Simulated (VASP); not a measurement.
# AlPt3 (Pm-3m) in VASP: a series of runs, part 2 of 2

VASP 6.6.1. The steps go on from the part before.

**3. Relaxation of cell and atoms, PBEsol**

This run uses another cell than the first one, of 14.72 Å³/atom, 1.012 times its volume.

INCAR reads:

```
SYSTEM = AlPt3
PREC = Accurate
ENCUT = 600
EDIFF = 1E-7
ISMEAR = 0
SIGMA = 0.1
LREAL = .FALSE.
LASPH = .TRUE.
NELM = 100
ALGO = Fast
ISIF = 3
LWAVE = .FALSE.
LCHARG = .FALSE.
GGA = PS
IBRION = 2
NSW = 100
EDIFFG = -0.005
```

KPOINTS reads:

```
regular mesh
0
G
  12 12 12
  0 0 0
```

POSCAR reads:

```
AlPt3
1.0
    3.8899317400      0.0000000000      0.0000000000
    0.0000000000      3.8899317400      0.0000000000
    0.0000000000      0.0000000000      3.8899317400
Al Pt
1 3
Direct
    0.0000000000      0.0000000000      0.0000000000
    0.0000000000      0.5000000000      0.5000000000
    0.5000000000      0.5000000000      0.0000000000
    0.5000000000      0.0000000000      0.5000000000
```

Potentials or basis: VASP PAW PBE potentials, release 64 (Al, Pt).

On the command line:

```sh
$ cat potpaw_PBE.64/Al/POTCAR potpaw_PBE.64/Pt/POTCAR > POTCAR
$ mpirun -np 1 vasp_std > vasp.out
```

OUTCAR:

```text
SYSTEM = AlPt3
   PREC = Accurate
   ENCUT = 600
   EDIFF = 1E-7
   ISMEAR = 0
   LREAL = .FALSE.
   LASPH = .TRUE.
   NELM = 100
   ISIF = 3
   GGA = PS
   IBRION = 2
   NSW = 100
   EDIFFG = -0.005

 ion  position               nearest neighbor table
   1  0.000  0.000  0.000-   2 2.75   3 2.75   4 2.75   2 2.75   4 2.75   2 2.75   3 2.75   2 2.75
                             3 2.75   4 2.75   4 2.75   3 2.75
   2  0.000  0.500  0.500-   1 2.75   3 2.75   4 2.75   1 2.75   3 2.75   1 2.75   4 2.75   1 2.75
                             3 2.75   4 2.75   3 2.75   4 2.75
   3  0.500  0.500  0.000-   1 2.75   2 2.75   4 2.75   2 2.75   4 2.75   1 2.75   4 2.75   4 2.75
                             1 2.75   2 2.75   2 2.75   1 2.75
   4  0.500  0.000  0.500-   1 2.75   2 2.75   3 2.75   1 2.75   3 2.75   2 2.75   3 2.75   3 2.75
                             1 2.75   2 2.75   1 2.75   2 2.75

  LATTYP: Found a simple cubic cell.
 ALAT       =     3.8899317400

  Lattice vectors:

 A1 = (   3.8899317400,   0.0000000000,   0.0000000000)
 A2 = (   0.0000000000,   3.8899317400,   0.0000000000)
 A3 = (   0.0000000000,   0.0000000000,   3.8899317400)

Analysis of symmetry for initial positions (statically):
=====================================================================
 Subroutine PRICEL returns:
 Original cell was already a primitive cell.

 Routine SETGRP: Setting up the symmetry group for a
 simple cubic supercell.

 Subroutine GETGRP returns: Found 48 space group operations
 (whereof 48 operations were pure point group operations)
 out of a pool of 48 trial point group operations.

The static configuration has the point symmetry O_h .

Analysis of symmetry for dynamics (positions and initial velocities):
=====================================================================
 Subroutine PRICEL returns:
 Original cell was already a primitive cell.

 Routine SETGRP: Setting up the symmetry group for a
 simple cubic supercell.

 Subroutine GETGRP returns: Found 48 space group operations
 (whereof 48 operations were pure point group operations)
 out of a pool of 48 trial point group operations.

[... 137 lines left out ...]
 RMM-DIIS sequential band-by-band and
 Gauss-broadening in eV      SIGMA  =   0.10
  energy-cutoff  :      600.00
  volume of cell :       58.86
 maximum number of plane-waves:      1988
 NGX is ok and might be reduce to    32
   NGX = 15   NGY = 15   NGZ = 15

--------------------------------------- Ionic step        1  -------------------------------------------

 number of electron      32.9999995 magnetization

 Free energy of the ion-electron system (eV)
  ---------------------------------------------------
  ext. energy  EPLUGINS =         0.00000000
  ---------------------------------------------------
  free energy    TOTEN  =       -27.80934318 eV

  energy without entropy =      -27.79268318  energy(sigma->0) =      -27.80101318

------------------------ aborting loop because EDIFF is reached ----------------------------------------

  FORCE on cell =-STRESS in cart. coord.  units (eV):
  Direction    XX          YY          ZZ          XY          YZ          ZX
  --------------------------------------------------------------------------------------
  -------------------------------------------------------------------------------------
  Total       -1.1819076     -1.1819076     -1.1819076      0.0000000     -0.0000000     -0.0000000
  in kB      -32.1712663    -32.1712663    -32.1712663      0.0000000     -0.0000000     -0.0000000
  external PRESSURE =     -32.1712663 kB  Pullay stress =       0.0000000 kB
[... 63 lines left out ...]
--------------------------------------- Ionic step        3  -------------------------------------------

 number of electron      32.9999998 magnetization

 Free energy of the ion-electron system (eV)
  ---------------------------------------------------
  ext. energy  EPLUGINS =         0.00000000
  ---------------------------------------------------
  free energy    TOTEN  =       -27.81724727 eV

  energy without entropy =      -27.80083936  energy(sigma->0) =      -27.80904331

 E-fermi :  10.9766     XC(G=0): -13.0699

 val. band max:       10.9728405861   @ k =   0.4167   0.1667   0.0000
 cond. band min:      10.9803217556   @ k =   0.2500   0.1667   0.1667
 fundamental gap:      0.0074811695
 Fermi energy:        10.9765969871

 k-point     1 :       0.0000    0.0000    0.0000
  band No.  band energies     occupation
      1       0.1262      2.00000
      2       3.4998      2.00000
      3       4.8923      2.00000
      4       4.8923      2.00000
      5       4.8923      2.00000
      6       4.8923      2.00000
[... 541 lines left out ...]
     19      13.4464      0.00000
     20      17.2499      0.00000

 [... further k-points ...]

------------------------ aborting loop because EDIFF is reached ----------------------------------------

  FORCE on cell =-STRESS in cart. coord.  units (eV):
  Direction    XX          YY          ZZ          XY          YZ          ZX
  --------------------------------------------------------------------------------------
  -------------------------------------------------------------------------------------
  Total       -0.0084600     -0.0084600     -0.0084600     -0.0000000      0.0000000     -0.0000000
  in kB       -0.2333046     -0.2333046     -0.2333046     -0.0000000      0.0000000     -0.0000000
  external PRESSURE =      -0.2333046 kB  Pullay stress =       0.0000000 kB
[... 19 lines left out ...]
  FREE ENERGIE OF THE ION-ELECTRON SYSTEM (eV)
  ---------------------------------------------------
  free  energy   TOTEN  =       -27.8172472657 eV

  energy  without entropy=      -27.8008393564  energy(sigma->0) =      -27.80904331

 reached required accuracy - stopping structural energy minimisation
```

OSZICAR:

```text
N       E                     dE             d eps       ncg     rms          rms(c)
DAV:   1     0.199815117348E+03    0.19982E+03   -0.17253E+04  3376   0.170E+03
DAV:   2    -0.209717507051E+02   -0.22079E+03   -0.20915E+03  3776   0.329E+02
DAV:   3    -0.296076243278E+02   -0.86359E+01   -0.82291E+01  4064   0.573E+01
DAV:   4    -0.297304493965E+02   -0.12283E+00   -0.12234E+00  3652   0.713E+00
[... 34 lines left out ...]
RMM:   7    -0.278172450061E+02   -0.54559E-05   -0.99301E-05  3449   0.546E-02    0.769E-03
RMM:   8    -0.278172471686E+02   -0.21624E-05   -0.21051E-05  3430   0.259E-02    0.549E-03
RMM:   9    -0.278172470409E+02    0.12769E-06   -0.52126E-06  3411   0.144E-02    0.144E-03
RMM:  10    -0.278172472426E+02   -0.20172E-06   -0.12597E-06  2984   0.598E-03    0.892E-04
RMM:  11    -0.278172472657E+02   -0.23075E-07   -0.15783E-07  1989   0.232E-03
   3 F= -.27817247E+02 E0= -.27809043E+02  d E =-.790409E-02
```

CONTCAR:

```text
AlPt3
   1.00000000000000
     3.8730374333416151   -0.0000000000000000   -0.0000000000000000
     0.0000000000000000    3.8730374333416151    0.0000000000000000
    -0.0000000000000000   -0.0000000000000000    3.8730374333416151
  Al              Pt
     1     3
Direct
     0.0000000000000000    0.0000000000000000    0.0000000000000000
     0.0000000000000000    0.5000000000000000    0.5000000000000000
     0.5000000000000000    0.5000000000000000    0.0000000000000000
     0.5000000000000000    0.0000000000000000    0.5000000000000000

  0.00000000E+00  0.00000000E+00  0.00000000E+00
  0.00000000E+00  0.00000000E+00  0.00000000E+00
  0.00000000E+00  0.00000000E+00  0.00000000E+00
  0.00000000E+00  0.00000000E+00  0.00000000E+00
```

Wall time 2.1 min (1 thread of Intel Xeon 6975P-C (Granite Rapids), shared host); peak memory 0.27 GiB.

Results:

```
Free energy                            : -27.8172 eV
Relaxed volume                         : 14.52 Å³/atom
Relaxed cell                           : a = 3.873 Å, b = 3.873 Å, c = 3.873 Å, α = 90.00°, β = 90.00°, γ = 90.00°
Space group after relaxing (to 0.05 Å) : Pm-3m (No. 221)
Energy gained by relaxing              : 2.0 meV/atom
Ionic steps                            : 3
Pressure after relaxing                : 0.0 GPa
Band gap on the k mesh                 : none (metal or under the smearing width)
```

The path:
| step | energy change (eV) | largest force (eV/Å) | pressure (GPa) | volume (Å³) |
| --- | --- | --- | --- | --- |
| 1 | 0.0000 | 0.0000 | -3.22 | 58.86 |
| 2 | 0.0345 | 0.0000 | 8.21 | 56.38 |
| 3 | -0.0079 | 0.0000 | -0.02 | 58.10 |

Final structure:
```cif
data_structure
_symmetry_space_group_name_H-M 'P 1'
_symmetry_Int_Tables_number 1
_cell_length_a 3.8730
_cell_length_b 3.8730
_cell_length_c 3.8730
_cell_angle_alpha 90.000
_cell_angle_beta 90.000
_cell_angle_gamma 90.000
_cell_volume 58.10
loop_
_atom_site_label
_atom_site_type_symbol
_atom_site_fract_x
_atom_site_fract_y
_atom_site_fract_z
_atom_site_occupancy
Al1 Al 0.00000 0.00000 0.00000 1
Pt1 Pt 0.00000 0.50000 0.50000 1
Pt2 Pt 0.50000 0.50000 0.00000 1
Pt3 Pt 0.50000 0.00000 0.50000 1
```

Caveat: the PAW data sets were made with another functional, which shifts forces and pressure a little. The run has no spin-orbit coupling, so splittings on Pt are missing.

**4. Single point, PBEsol (cell and atoms relaxed tightly for response)**

INCAR reads:

```
ALGO = Normal
EDIFF = 1E-6
ENCUT = 520
GGA = PS
ISIF = 2
ISMEAR = -1
LASPH = T
LCHARG = T
LELF = T
LREAL = F
LVHAR = T
LWAVE = F
NBANDS = 24
NELM = 100
PREC = Accurate
SIGMA = 0.15
```

KPOINTS reads:

```
k-points
0
Gamma
  12 12 12
```

POSCAR reads:

```
AlPt3
1.0
    3.8758534577      0.0000000000      0.0000000000
    0.0000000000      3.8758534577      0.0000000000
    0.0000000000      0.0000000000      3.8758534577
Al Pt
1 3
Direct
    0.0000000000      0.0000000000      0.0000000000
    0.0000000000      0.5000000000      0.5000000000
    0.5000000000      0.5000000000      0.0000000000
    0.5000000000      0.0000000000      0.5000000000
```

On the command line:

```sh
$ cat potpaw_PBE.64/Al/POTCAR potpaw_PBE.64/Pt/POTCAR > POTCAR
$ mpirun -np 1 vasp_std > vasp.out
```

It took 62 s on 1 thread of Intel Xeon 6975P-C (Granite Rapids), shared host; peak memory 0.24 GiB.

Results (log left out):

| Quantity | Value |
| --- | --- |
| Free energy | -27.9041 eV |
| Pressure | -0.3 GPa |
| Band gap on the k mesh | none (metal or under the smearing width) |

Levels at points of the mesh, in eV from the Fermi level:
| k point | band 13 | band 14 | band 15 | band 16 | band 17 | band 18 | band 19 | band 20 | band 21 | band 22 |
| --- | --- | --- | --- | --- | --- | --- | --- | --- | --- | --- |
| (0.00, 0.00, 0.00) | 0.12 | 0.13 | 0.13 | 0.13 | 0.63 | 0.63 | 0.63 | 6.23 | 7.25 | 7.25 |
| (0.50, 0.00, 0.00) | -2.23 | -2.23 | -2.00 | -0.77 | 0.64 | 4.00 | 5.71 | 5.71 | 5.71 | 5.71 |
| (0.50, 0.50, 0.00) | -2.62 | -2.59 | -1.75 | -1.62 | -0.90 | 1.71 | 1.71 | 6.72 | 8.38 | 8.38 |
| (0.50, 0.50, 0.50) | -2.23 | -1.84 | -1.84 | -0.50 | 0.15 | 0.15 | 0.15 | 3.73 | 4.51 | 4.51 |

Caveat: the PAW data sets were made with another functional, which shifts forces and pressure a little. The run has no spin-orbit coupling, so splittings on Pt are missing.

**5. Relaxation of cell and atoms, PBEsol (cell and atoms relaxed tightly for response)**

INCAR reads:

```
SYSTEM = AlPt3
ALGO = Fast
EDIFF = 1E-7
EDIFFG = -0.001
ENCUT = 600
GGA = PS
IBRION = 2
ISIF = 3
ISMEAR = -1
LASPH = .True.
LCHARG = .False.
LREAL = .False.
LWAVE = .False.
NELM = 100
NSW = 80
PREC = Accurate
SIGMA = 0.15
```

KPOINTS reads:

```
k-points
0
Gamma
  12 12 12
  0 0 0
```

POSCAR reads:

```
AlPt3
1.0
    3.8739918259      0.0000000000      0.0000000000
    0.0000000000      3.8739918259      0.0000000000
    0.0000000000      0.0000000000      3.8739918259
Al Pt
1 3
Direct
    0.0000000000      0.0000000000      0.0000000000
    0.0000000000      0.5000000000      0.5000000000
    0.5000000000      0.5000000000      0.0000000000
    0.5000000000      0.0000000000      0.5000000000
```

On the command line:

```sh
$ cat potpaw_PBE.64/Al/POTCAR potpaw_PBE.64/Pt/POTCAR > POTCAR
$ mpirun -np 1 vasp_std > vasp.out
```

It took 68 s on 1 thread of Intel Xeon 6975P-C (Granite Rapids), shared host; peak memory 0.26 GiB.

Results (log left out):

* Free energy: -27.9041 eV
* Relaxed volume: 14.54 Å³/atom
* Relaxed cell: a = 3.875 Å, b = 3.875 Å, c = 3.875 Å, α = 90.00°, β = 90.00°, γ = 90.00°
* Space group after relaxing (to 0.05 Å): Pm-3m (No. 221)
* Energy gained by relaxing: 0.0 meV/atom
* Ionic steps: 3
* Pressure after relaxing: 0.0 GPa
* Band gap on the k mesh: none (metal or under the smearing width)

Final structure:
```yaml
crystal:
  lattice:
    - [3.87469, 0.00000, 0.00000]
    - [0.00000, 3.87469, 0.00000]
    - [0.00000, 0.00000, 3.87469]
  atoms:
    - { symbol: Al, position: [0.00000, 0.00000, 0.00000] }
    - { symbol: Pt, position: [0.00000, 0.50000, 0.50000] }
    - { symbol: Pt, position: [0.50000, 0.50000, 0.00000] }
    - { symbol: Pt, position: [0.50000, 0.00000, 0.50000] }
```

Levels at points of the mesh, in eV from the Fermi level:
```
           k point  band 13  band 14  band 15  band 16  band 17  band 18  band 19  band 20
(0.00, 0.00, 0.00)     0.12     0.13     0.13     0.13     0.63     0.63     0.63     6.24
(0.50, 0.00, 0.00)    -2.23    -2.23    -2.01    -0.77     0.64     4.01     5.71     5.71
(0.50, 0.50, 0.00)    -2.62    -2.60    -1.75    -1.62    -0.90     1.72     1.72     6.72
(0.50, 0.50, 0.50)    -2.23    -1.84    -1.84    -0.50     0.15     0.15     0.15     3.73
```

Caveat: the PAW data sets were made with another functional, which shifts forces and pressure a little. Spin-orbit coupling is left out, which matters for the levels of Pt.

**6. Summary**

| task | cell | cutoff (eV) | smearing | gap on the mesh (eV) | pressure (GPa) | relaxed volume (Å³/atom) |
| --- | --- | --- | --- | --- | --- | --- |
| single point | Pm-3m, 14.54 Å³/atom | 520 | gaussian 0.1 eV | none | -0.3 | - |
| relaxation of cell and atoms | relaxed | 600 | gaussian 0.1 eV | none | 0.0 | 14.52 |
| single point | cell and atoms relaxed tightly for response | 520 | fermi-dirac 0.15 eV | none | -0.3 | - |
| relaxation of cell and atoms | relaxed from: cell and atoms relaxed tightly for response | 600 | fermi-dirac 0.15 eV | none | 0.0 | 14.54 |

Alike in all rows: level PBEsol; potentials or basis VASP PAW PBE potentials, release 64 (Al, Pt); no spin polarisation; k mesh 12 × 12 × 12.

Caveats: the PAW data sets were made with another functional, which shifts forces and pressure a little.

Absolute energies hang on the potentials; compare differences alone.
